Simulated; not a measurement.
# Ta

```yaml
crystal:
  lattice:
    - [0.00000, 2.08591, 2.08591]
    - [2.08591, 0.00000, 2.08591]
    - [2.08591, 2.08591, 0.00000]
  atoms:
    - { symbol: Ta, position: [0.00000, 0.00000, 0.00000] }
```

The cell is the one relaxed in the Materials Project (mp-6986), not relaxed further here; entries there can be hypothetical.

Spin polarisation is left out, and whether a magnetic state lies lower isn't shown here.

No spin–orbit coupling, which matters for the heavy atoms here.

All numbers below come from DFT, r2SCAN, all-electron LAPW, scalar-relativistic.

Sampling and basis: a Γ-centred 14×14×14 k mesh, Fermi–Dirac smearing of 0.08 eV, basis error target 0.5 meV/atom, no spin polarisation.

```yaml
Pressure_at_this_cell: 5.29 GPa
Volume_per_atom: 122.5 bohr³
```

Task: Give the computed value. Band gap.

Result: none: with an odd electron count and no spin polarisation the bands can't all be full, a metal in this set-up (spin order or a larger cell could open a gap).

Task: Predict this quantity. Density of states at the Fermi level (0.2 eV bin).

Result: 1.10 states/eV per cell.

Time and hardware: the run behind this took 21 s on one thread (processor not recorded). Command: `dft run input.yaml --threads 1 --pin off --max-ram 2048MiB --backend cpu --events-out ev --progress --plain --runs-dir out`. The program was a development build.
